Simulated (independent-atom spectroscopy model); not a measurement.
Microprobe k-ratios of CaCd

Material: CaCd, density 4.581 g/cm³ (from a DFT-relaxed cell). Simulated microprobe data: single-scattering Monte Carlo (8000 tracks, Dirac elastic cross sections, Joy-Luo stopping), k-ratios against notional pure-element standards, absorption on the way out, no fluorescence or Coster-Kronig feeding. H to Be give no line.

Beam 20 keV at normal incidence, take-off angle 40°.

```tsv
line	mass share (%)	k-ratio	k / mass fraction	escaping fraction	mean depth (nm)
Ca Kα	26.3	0.238	0.91	0.74	560
Cd Lα	73.7	0.717	0.97	0.85	570
```

Run: 0.92 s of CPU time on 1 thread of Intel(R) Xeon(R) Processor @ 2.60GHz (shared host), peak memory 0.87 GiB. The time includes the standards where they had not yet been cached.
